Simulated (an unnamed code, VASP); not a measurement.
**One calculation of MgSb, two programs**

Contents of INCAR:

```
PREC = Accurate ; ENCUT = 520
EDIFF = 1E-6 ; ISMEAR = 0
SIGMA = 0.15 ; LREAL = False
LASPH = True ; NELM = 100
ALGO = Fast ; ISIF = 2
LWAVE = False ; LCHARG = False
GGA = PE ; NBANDS = 10
```

File KPOINTS:

```
Automatic mesh
0
Gamma
  18 18 12
```

The input POSCAR:

```
MgSb
1.0
    3.6963710873      0.0000000000      0.0000000000
   -1.8481855437      3.2011512634      0.0000000000
    0.0000000000      0.0000000000      4.3380520000
Mg Sb
1 1
Direct
    0.0000000000      0.0000000000      0.0000000000
    0.6666666667      0.3333333333      0.5000000000
```

Input for the unnamed code:

```yaml
crystal:
  lattice:
    - [3.6963710873, 0.0, 0.0]
    - [-1.8481855437, 3.2011512634, 0.0]
    - [0.0, 0.0, 4.338052]
  atoms:
    - { symbol: Mg, position: [0.0, 0.0, 0.0] }
    - { symbol: Sb, position: [0.6666666667, 0.3333333333, 0.5] }
basis:
  ecutwfc: 420
kpoints:
  mp_grid: { grid: [18, 18, 12] }
hamiltonian:
  xc: pbe
scf:
  occupations: { method: gaussian, width: 0.15 }
output:
  forces: true
  stress: true
  eigenvalues: true
```

The cell comes from a database or a generator and needn't be the stable form of this composition.

Alike in both runs: task single point; functional PBE; k mesh 18 × 18 × 12; occupations gaussian, width 0.15 eV; no spin polarisation.

|  | VASP | unnamed code |
| --- | --- | --- |
| version | VASP 6.6.1 | unnamed code |
| potentials or method | VASP PAW PBE potentials, release 64 (Mg, Sb) | scalar-relativistic, plane waves, PAW |
| plane-wave cutoff (eV) | 520 | 420 |
| valence electrons in the cell | 7 | 25 |

|  | VASP | unnamed code | unnamed code less VASP |
| --- | --- | --- | --- |
| gap on the k mesh at the Fermi level (eV) | none | none | - |
| pressure (GPa) | -0.2 | -0.1 | +0.03 |
| largest component of the traceless stress (GPa) | 0.32 | 0.36 | +0.046 |

A gap of «none» marks a metal or a gap that the smearing closes. The two sets of potentials don't hold the same shells in valence.

Spin-orbit coupling is left out, which matters for the levels of Sb.
